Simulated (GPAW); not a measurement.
Ba:

```
CELL_PARAMETERS angstrom
-2.50650 2.50650 2.50650
2.50650 -2.50650 2.50650
2.50650 2.50650 -2.50650
ATOMIC_POSITIONS crystal
Ba 0.00000 0.00000 0.00000
```

| Quantity | Value |
| --- | --- |
| Program | GPAW 26.7.0 |
| Task | relaxation of cell and atoms |
| Functional | PBEsol |
| Potentials or basis | PAW data sets generated in the run's folder for this functional |
| Cutoff | 600 eV |
| Basis | pw |
| k mesh | 7 × 7 × 7 |
| Occupations | fermi-dirac, width 0.05 eV |
| Spin | no spin polarisation |

At the start: pressure -0.6 GPa; volume 62.99 Å³/atom.

Question: How do energy, volume and symmetry change on relaxing?

Answer: Over 3 steps the energy falls by 6.4 meV/atom and the volume is 58.87 Å³/atom (-6.5 %); space group Im-3m (No. 229, to 0.05 Å).

The path:
```
step  energy change (eV)  largest force (eV/Å)  pressure (GPa)  volume (Å³)
   1              0.0000                0.0000           -0.55        62.99
   2             -0.0017                0.0000           -0.48        62.41
   3             -0.0064                0.0000            0.02        58.87
```

Final structure:
```
Ba
1.0
    -2.45057    2.45057    2.45057
     2.45057   -2.45057    2.45057
     2.45057    2.45057   -2.45057
Ba
1
Direct
  0.00000 0.00000 0.00000
```

Caveat: the real-space grid changes only in steps as the cell moves.

Run time: the PBEsol cell relaxation behind this took 25 s of wall time on one thread of Arm Neoverse V1. The host was shared, so the time is rough.
